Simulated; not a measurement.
# HfSiSe: properties at the relaxed cell

One table from this session's results is given with a row withheld; the runs are named, their logs left out.

Computed with an electronic-structure code (DFT PBEsol, scalar-relativistic, plane waves, PAW, unless a step's input says otherwise).

1 further run of the same task is left out (set aside as unsound or not needed).

### The system as given

Symmetry: P4/nmm, No. 129, tetragonal system. Conventional cell: a = 3.573 Å, b = 3.573 Å, c = 8.274 Å, α = 90.00°, β = 90.00°, γ = 90.00°. Around Hf (site symmetry 4mm) lie 5 Se at 2.73 to 3.03 Å and 4 Si at 2.77 Å. Si (site symmetry -4m2) is surrounded by 4 Si at 2.53 Å and 4 Hf at 2.77 Å. Se (site symmetry 4mm) is surrounded by 5 Hf at 2.73 to 3.03 Å.

As a file:

```xyz
6
Lattice="3.5727 0.0000 0.0000 0.0000 3.5727 0.0000 0.0000 0.0000 8.2740" Properties=species:S:1:pos:R:3 pbc="T T T"
Hf    0.0000    1.7864    2.1117
Hf    1.7864    0.0000    6.1623
Si    0.0000    0.0000    0.0000
Si    1.7864    1.7864    0.0000
Se    0.0000    1.7864    5.1371
Se    1.7864    0.0000    3.1369
```

This cell was relaxed beforehand with the same method: volume 17.60 Å³/atom, gap on the mesh none (metal).

The first run:

Input file input.yaml:

```yaml
crystal:
  lattice:
    - [3.5727309373, 0.0, 0.0]
    - [0.0, 3.5727309373, 0.0]
    - [0.0, 0.0, 8.2739688414]
  atoms:
    - { symbol: Hf, position: [0.0, 0.5, 0.2552188317] }
    - { symbol: Hf, position: [0.5, 0.0, 0.7447811683] }
    - { symbol: Si, position: [0.0, 0.0, 0.0] }
    - { symbol: Si, position: [0.5, 0.5, 0.0] }
    - { symbol: Se, position: [0.0, 0.5, 0.6208751052] }
    - { symbol: Se, position: [0.5, 0.0, 0.3791248948] }
basis:
  ecutwfc: 420
kpoints:
  mp_grid: { grid: [10, 10, 4] }
  band_path:
    path:
      - [[0.0, 0.0, 0.0], [0.0, 0.5, 0.0], [0.5, 0.5, 0.0], [0.0, 0.0, 0.0], [0.0, 0.0, 0.5], [0.0, 0.5, 0.5], [0.5, 0.5, 0.5], [0.0, 0.0, 0.5]]
      - [[0.0, 0.5, 0.0], [0.0, 0.5, 0.5]]
      - [[0.5, 0.5, 0.0], [0.5, 0.5, 0.5]]
    npoints: 14
hamiltonian:
  xc: pbesol
scf:
  occupations: { method: gaussian, width: 0.1 }
  n_extra_bands: 15
output:
  forces: true
  stress: true
  eigenvalues: true
  populations: true
  dos: { projected: true, de: 0.02, nscf_kmesh: { grid: [15, 15, 6] } }
  bader: true
  write_density: true
  write_potential: true
  elf: true
  volumetric_format: npy
```

The run is started by

```bash
> dft run input.yaml --threads 1 --pin off --max-ram 2560MiB --backend cpu --events-out ev --progress --plain --runs-dir out
```

Among the steps run: Static run: bands, density of states and charges; Point at V/V0 = 0.97; Volume × 1.03; The cell scaled to 0.94 of its volume; Point at V/V0 = 1.06.

One table of the session follows, with a row left open; its other results are not shown here.

It belongs to the step «Equation of state». 

```
volume (Å³/atom)  energy above the lowest point (meV/atom)  pressure (GPa)
          16.546                                      27.4            8.83
          17.074                                       6.5            4.00
          17.602                                       0.0            0.01
          18.130                                         ?               ?
          18.658                                      16.1           -3.45
```

Estimate the missing values for volume (Å³/atom) = 18.130.

Worked estimate for «energy above the lowest point (meV/atom)». A straight line through the neighbours (17.602, 0.0) and (18.658, 16.1) gives 0.0 + (16.1 − 0.0) × (18.130 − 17.602) / (18.658 − 17.602) = 8.0; a parabola fitted to 3 rows on both sides gives 3.2.

**Answer.** energy above the lowest point (meV/atom): 5.3; pressure (GPa): -3.03. In «energy above the lowest point (meV/atom)» the line misses by +2.7 and the parabola by -2.1.

Wall-clock times with 6 atoms in the input, where recorded: PBEsol single point, 2.2 min; PBEsol fixed-volume relaxation (4 runs), 96 s to 4.1 min each. They ran on one thread of Arm Neoverse V1. The times give a sense of scale, and aren't a controlled comparison. The hosts were shared, and the program was a development build.
